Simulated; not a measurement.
## BaTiO3: a vibration from a frozen displacement

Theory: DFT PBE+U, scalar-relativistic, plane waves, PAW. Settings: plane waves to 420 eV, k-mesh 6×6×6 (Γ-centred), Gaussian smearing 0.05 eV. Spin–orbit coupling is left out, which matters for the heavy elements here. U_eff on d shells: Ti 4 eV. No spin polarisation. Energies are free energies at this smearing, counted from the undisturbed cell; pressure is positive in compression.

The starting cell (relaxed at this level; it needn't be the usual structure):

```
Ba Ti O
1.0
     4.00822    0.00000    0.00000
     0.00000    2.87328    2.88592
     0.00000   -2.87328    2.88592
Ba Ti O
1 1 3
Direct
  0.00000 0.00808 0.00808
  0.50000 0.51971 0.51971
  0.00000 0.49163 0.49163
  0.50000 0.49381 0.98300
  0.50000 0.98300 0.49381
```

Atom 3 (O) is moved by x along the Cartesian unit vector (-0.997, 0.000, 0.081); the cell and all other atoms stay fixed. The cell's volume is 66.47 Å³; the moved atoms weigh 15.999 u together and the others 217.192 u.

```csv
x (Å),ΔE (meV/cell),total force on the moved atoms along the move (eV/Å),pressure (GPa)
-0.1000,33.67,0.7079,0.7063
-0.0600,11.73,0.3982,0.2562
-0.0200,1.28,0.1284,0.0343
0.0000,0.00,-0.0002,0.0084
0.0400,5.19,-0.2619,0.1264
0.0800,21.35,-0.5532,0.4731
```

Task: What frequency belongs to this motion?

Result: The force constant is k = −dF/dx = 6.468 eV/Å², from the parabola through x = -0.0200, 0 and 0.0400. In every cell the moved atoms swing against the rest, so the mass is μ = m₁m₂/(m₁ + m₂) = 14.901 u, and ν̃ = 521.5 cm⁻¹ × √(|k|/μ) = 344 cm⁻¹. The pattern needn't be a normal mode: ν̃² is then a weighted mean of the squared nonzero frequencies at the zone centre of this cell, taken without macroscopic field, so it lies between the lowest and the highest of them.

Task: How far does the harmonic law reach?

Result: At x = -0.100 Å, kx²/2 = 32.34 meV against the computed 33.67 meV (+4.1 %): the well is still close to harmonic there.

Many cubic perovskites lower their energy by tilts or polar distortions; a scan of this one displacement doesn't rule them out.

Timing: 5 of the runs behind this (PBE+U single point; inputs of 5 atoms) needed 17 to 18 s of wall time each (median 18 s), on one thread of Arm Neoverse V2. Launch command: `dft run input.yaml --threads 1 --pin off --max-ram 2560MiB --backend cpu --events-out ev --progress --plain --runs-dir out`. The hosts were shared with other jobs. The program was a development build.
